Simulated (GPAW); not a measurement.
Runs of GPAW 26.7.0 on SiO2. It takes space group R32 (No. 155, trigonal). The conventional cell has a = 7.951 Å, b = 7.951 Å, c = 7.850 Å, α = 90.00°, β = 90.00°, γ = 120.00°. Around Si (site symmetry 2) lie 4 O at 1.61 to 1.62 Å. O (site symmetry 2) is surrounded by 2 Si at 1.61 Å. O (site symmetry 2) is surrounded by 2 Si at 1.62 Å. The cell comes from a database or a generator and needn't be the stable form of this composition.

| task | level | potentials or basis | cutoff (eV) | smearing | eigensolver | response ecut | response k mesh | response bands | kernels | gap on the mesh (eV) | pressure (GPa) | largest force (eV/Å) |
| --- | --- | --- | --- | --- | --- | --- | --- | --- | --- | --- | --- | --- |
| single point | vdW-DF2 | GPAW PAW data sets (gpaw-data 1.2.1), pw | 800 | fermi-dirac 0.05 eV | - | - | - | - | - | 5.26 | - | (a) |
| single point | TB-mBJ | GPAW PAW data sets for LDA (gpaw-data 1.2.1), pw | 800 | fermi-dirac 0.05 eV | - | - | - | - | - | 9.25 | - | - |
| single point | BLYP | PAW data sets generated in the run's folder for this functional, pw | 800 | fermi-dirac 0.05 eV | davidson | - | - | - | - | 5.78 | 8.2 | 0.72 |
| single point | PBEsol | PAW data sets generated in the run's folder for this functional, pw | 800 | fermi-dirac 0.05 eV | - | - | - | - | - | 5.78 | (b) | 0.56 |
| single point | revPBE | the program's PAW data sets (release 1.2.1) made for this functional, pw | 800 | fermi-dirac 0.05 eV | - | - | - | - | - | 5.95 | 8.7 | 0.86 |
| single point | LDA | the program's PAW data sets (release 1.2.1) made for this functional, pw | 800 | fermi-dirac 0.05 eV | - | - | - | - | - | 5.59 | 1.5 | 0.24 |
| single point | optB88-vdW | GPAW PAW data sets (gpaw-data 1.2.1), pw | 800 | fermi-dirac 0.05 eV | - | - | - | - | - | 5.59 | - | 0.67 |

Alike in all rows: no spin polarisation; cell as given; k mesh 4 × 4 × 4.

Fill in the values left out.

(a) 0.75; (b) 4.8.

Caveats: the PAW data sets were made with another functional, which shifts forces and pressure a little (some runs); a model potential gives levels but no total energy (some runs); with rounded positions the older calculator's symmetry can spoil forces and stress (some runs).

A k mesh can miss the band edges.

Runs at the PBE level aren't shown here.

Wall time of the runs with 9 atoms in the input: optB88-vdW single point, 63 s; BLYP single point, 66 s; LDA single point, 72 s; revPBE single point, 73 s; PBEsol single point, 75 s; vdW-DF2 single point, 76 s; TB-mBJ single point, 8.8 min. They ran on one thread of Arm Neoverse V2. This isn't a like-for-like benchmark. The hosts were shared with other jobs, which can slow a run.
